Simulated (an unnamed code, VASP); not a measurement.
## Two plane-wave programs on ZrO2

```
Zr O
1.0
     0.00000    2.59627    2.48116
     2.59627    0.00000    2.48116
     2.59627    2.59627    0.00000
Zr O
1 2
Direct
  0.00000 0.00000 0.00000
  0.25000 0.25000 0.25000
  0.75000 0.75000 0.75000
```

Change from the starting cell: strain +0.015 along x and y, -0.030 along z, atoms carried along.

Alike in both runs: task single point; functional PBE; k mesh 8 × 8 × 8; occupations gaussian, width 0.05 eV; no spin polarisation.

|  | VASP | unnamed code |
| --- | --- | --- |
| version | VASP 6.6.1 | unnamed code |
| potentials or method | VASP PAW PBE potentials, release 64 (Zr_sv, O) | scalar-relativistic, plane waves, PAW |
| plane-wave cutoff (eV) | 520 | 420 |
| valence electrons in the cell | 24 | 24 |

The unnamed code gave:

| Property | Result |
| --- | --- |
| gap on the k mesh at the Fermi level (eV) | 2.77 |
| least direct gap on the mesh (eV) | 3.23 |
| pressure (GPa) | 0.3 |
| largest component of the traceless stress (GPa) | 12.88 |

Problem. Which values does VASP return?

Solution. gap on the k mesh at the Fermi level (eV): 2.76; least direct gap on the mesh (eV): 3.22; pressure (GPa): 0.6; largest component of the traceless stress (GPa): 12.87.

With one functional, cell and mesh, what is left measures potentials, basis and numerics.

A k mesh can miss the band edges.

Run times:

- unnamed code: 1.1 s of wall time on 2 threads of an Arm Neoverse V2, started by `dft run input.yaml --threads 2 --pin off --max-ram 5120MiB --backend cpu --events-out ev --progress --plain --runs-dir out`.

Each run was timed once on a host shared with other jobs, which can slow it. A run may also have computed things that aren't shown. The unnamed code was a development build.
